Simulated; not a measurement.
## Cu2O with Li replacing Cu: Gradients around a point defect

Defect: Li replacing Cu, neutral cell, 48 atoms; a supercell of Cu2O (cuprite type, Pn-3m) built from a COD entry, with the ions relaxed around the defect (PBE).

```cif
data_LiCu31O16
_symmetry_space_group_name_H-M 'R-3m:H'
_symmetry_Int_Tables_number 166
_cell_length_a 12.0491
_cell_length_b 12.0491
_cell_length_c 14.7571
_cell_angle_alpha 90.000
_cell_angle_beta 90.000
_cell_angle_gamma 120.000
loop_
_atom_site_label
_atom_site_type_symbol
_atom_site_symmetry_multiplicity
_atom_site_Wyckoff_symbol
_atom_site_fract_x
_atom_site_fract_y
_atom_site_fract_z
Li Li 3 a 0.0000 0.0000 0.0000
Cu2 Cu 9 d 0.8333 0.6667 0.1667
Cu4 Cu 9 e 0.6667 0.8333 0.3333
Cu8 Cu 3 b 0.0000 0.0000 0.5000
Cu9 Cu 18 h 0.8367 0.9183 0.1666
Cu10 Cu 18 f 0.6667 0.5885 0.3333
Cu13 Cu 18 h 0.1668 0.0834 0.3339
Cu14 Cu 18 g 0.0000 0.7488 0.5000
O33 O 6 c 0.0000 0.0000 0.8799
O34 O 18 h 0.8334 0.6668 0.0413
O36 O 18 h 0.6689 0.8344 0.2079
O40 O 6 c 0.0000 0.0000 0.3752
```

One atom of each set is listed; the run and its k-mesh use a cell of 48 atoms with edges of 8.52, 8.52, 8.52 Å.

The numbers come from a DFT calculation (PBE, plane waves and PAW, scalar-relativistic, 420 eV cutoff, Γ-centred 2×2×2 k-points, Fermi–Dirac smearing 0.01 eV).

Conventions: |V_zz| ≥ |V_yy| ≥ |V_xx|, η = (V_xx − V_yy)/V_zz, C_Q = eQV_zz/h.

Moments used: Q(7Li) = -40.10 mb; Q(17O) = -25.58 mb; Q(63Cu) = -220.0 mb.

The last gradient column comes from a run on the pure host: its own cell of 6 atoms at the same lattice, PBE, 8×8×8 k-points, ions relaxed with PBE. Small differences can come from the two k-meshes. Its pressure is 3 GPa.

Question: List the sites by distance from the defect with their parameters.

Answer: The run is not spin-polarised.

| site | atoms alike | distance (Å) | V_zz (10²¹ V/m²) | η | C_Q (MHz) | V_zz (η) in the pure host |
| --- | --- | --- | --- | --- | --- | --- |
| Li | 1 | 0.00 | -0.56 | 0.00 | 0.539 | Cu -5.30 (0.00) |
| O33 | 2 | 1.77 | -4.62 | 0.00 | 2.86 | 0.00 |
| Cu9 | 6 | 2.99 | -5.52 | 0.01 | 29.4 | -5.30 (0.00) |
| Cu10 | 6 | 3.08 | -5.25 | 0.19 | 27.9 | -5.30 (0.00) |
| O34 | 6 | 3.53 | 0.42 | 0.58 | -0.258 | 0.00 |
| Cu2 | 3 | 4.26 | -5.42 | 0.13 | 28.8 | -5.30 (0.00) |
| O36 | 6 | 4.62 | -0.040 | 0.91 | 0.025 | 0.00 |
| Cu14 | 6 | 5.21 | -5.22 | 0.00 | 27.8 | -5.30 (0.00) |
| Cu13 | 6 | 5.22 | -5.45 | 0.06 | 29.0 | -5.30 (0.00) |
| O40 | 2 | 5.54 | -0.17 | 0.00 | 0.105 | 0.00 |
| Cu4 | 3 | 6.02 | -5.34 | 0.03 | 28.4 | -5.30 (0.00) |
| Cu8 | 1 | 7.38 | -5.45 | 0.00 | 29.0 | -5.30 (0.00) |

Against the pure host, among the host's own atoms, the gradient tensor moves most on O33 at 1.77 Å, by 4.62 along its most changed direction (V_zz from 0.00 to -4.62); on Cu8, the farthest listed (7.38 Å), it moves by 0.15.

The impurity has 2 O at 1.77 Å, angle 180°.

The defect repeats with the cell of 48 atoms, so it feels its images. Cu2, Cu14, Cu13, Cu4 and Cu8 lie about as near to a second image as to the first, so V_zz and η there (zeros too) aren't those beside a lone defect. The relaxation keeps the site symmetry -3m of the start, so the impurity can't leave its site, and an angle of 180° at it is imposed, not found; a start off the site could end lower. Semilocal functionals underestimate gradients at Cu(I) with two or three neighbours, in Cu₂O by a fifth to nearly a half. With these PAW files V_zz is typically within 2 to 3 % of all-electron values, but misses above 10 % occur on Li. With a gap of 0.6 eV on this mesh, small gradients can still move by 0.1 × 10²¹ V/m² or more as the k-mesh gets denser.

The relaxation (4 steps) took 2 min of wall time (7.8 min of CPU time) and 5 GiB at its peak, on 4 threads of Arm Neoverse V2 (aarch64; 8 cores open to the job, memory cap 8.0 GiB, no GPU), a shared host with a load of 0.3 a core.
